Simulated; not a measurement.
Ag2S:

```
CELL_PARAMETERS angstrom
0.00000 3.12399 3.12399
3.12399 0.00000 3.12399
3.12399 3.12399 0.00000
ATOMIC_POSITIONS crystal
Ag 0.25000 0.25000 0.25000
Ag 0.75000 0.75000 0.75000
S 0.00000 0.00000 0.00000
```

The cell is a database's computed one.

Base run:

| Quantity | Value |
| --- | --- |
| Program | unnamed code |
| Functional | PBE |
| Potentials or basis | built-in PAW |
| Cutoff | 420 eV (not typed: the program's choice for these potentials) |
| k mesh | 7 × 7 × 7 |
| Occupations | fermi-dirac, width 0.05 eV |
| Spin | no spin polarisation |

Its results: band gap on the k mesh none (metal or under the smearing width); pressure -0.3 GPa.

**Question.** The run is repeated on the same cell with these changes: functional from PBE to r2SCAN; cutoff from 420 eV (not typed: the program's choice for these potentials) to 500 eV (not typed: the program's choice for these potentials). What comes out?

**Answer.** Band gap on the k mesh none (metal or under the smearing width); pressure -1.8 GPa.

Caveats: the PAW data sets come from PBE, with cores solved anew for the run's functional, which leaves a small shift of forces and pressure (some runs).

Of two timed runs behind this (inputs of 3 atoms), the shorter needed 3.7 s of wall time and the longer 3.8 s, on 2 threads of Intel Xeon 6975P-C (Granite Rapids). Of these: PBE band structure, 3.7 s. The hosts were shared, so the times are rough. The program was a development build.
